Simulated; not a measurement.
TiCo₂: a faulty run and its cure

Intended: TiCo₂, PBEsol, plane waves and PAW. The input:

```yaml
crystal:
  lattice:
    - [0.0, 3.352, 3.352]
    - [3.352, 0.0, 3.352]
    - [3.352, 3.352, 0.0]
  atoms:
    - { symbol: Ti, position: [0.5, 0.5, 0.5] }
    - { symbol: Ti, position: [0.75, 0.75, 0.75] }
    - { symbol: Co, position: [0.125, 0.125, 0.125] }
    - { symbol: Co, position: [0.625, 0.125, 0.125] }
    - { symbol: Co, position: [0.125, 0.125, 0.625] }
    - { symbol: Co, position: [0.125, 0.625, 0.125], spin: 2.0 }
basis:
  ecutwfc: 420
kpoints:
  mp_grid: { grid: [10, 10, 10] }
hamiltonian:
  xc: pbesol
scf:
  occupations: { method: gaussian, width: 0.1 }
output:
  forces: true
  stress: true
  eigenvalues: true
  populations: true
magnetization:
  spin_polarized: false
```

Command:

```bash
dft run input.yaml --threads 1 --pin off --max-ram 2560MiB --backend cpu --events-out ev --progress --plain --runs-dir out
```

Output, shortened:

```text
Error: inconsistent input (magnetization.spin_polarized): false but per-atom `spin:`, `per_species`, `initial_magnetization`, `magnetic_field`, or `spin_locking` is set
```

Question: Why did this happen?

Answer: The fault is starting moments without spin polarisation. Moments need two spin channels. The cure is spin polarisation switched on.

Mended input, as a difference:

```diff
 crystal:
   atoms:
-    - { symbol: Ti, position: [0.5, 0.5, 0.5] }
-    - { symbol: Ti, position: [0.75, 0.75, 0.75] }
-    - { symbol: Co, position: [0.125, 0.125, 0.125] }
-    - { symbol: Co, position: [0.625, 0.125, 0.125] }
-    - { symbol: Co, position: [0.125, 0.125, 0.625] }
-    - { symbol: Co, position: [0.125, 0.625, 0.125], spin: 2.0 }
+    - { symbol: Ti, position: [0.5, 0.5, 0.5], spin: -0.33 }
+    - { symbol: Ti, position: [0.75, 0.75, 0.75], spin: -0.33 }
+    - { symbol: Co, position: [0.125, 0.125, 0.125], spin: 0.85 }
+    - { symbol: Co, position: [0.625, 0.125, 0.125], spin: 0.85 }
+    - { symbol: Co, position: [0.125, 0.125, 0.625], spin: 0.85 }
+    - { symbol: Co, position: [0.125, 0.625, 0.125], spin: 0.85 }
 magnetization:
-  spin_polarized: false
+  spin_polarized: true
```

With the mended input the run converges and gives a pressure of -11.67 GPa, no gap.

The mended run took 23 s on 1 thread of Intel(R) Xeon(R) 6975P-C (Granite Rapids), with other jobs on the host, peak memory 0.67 GiB.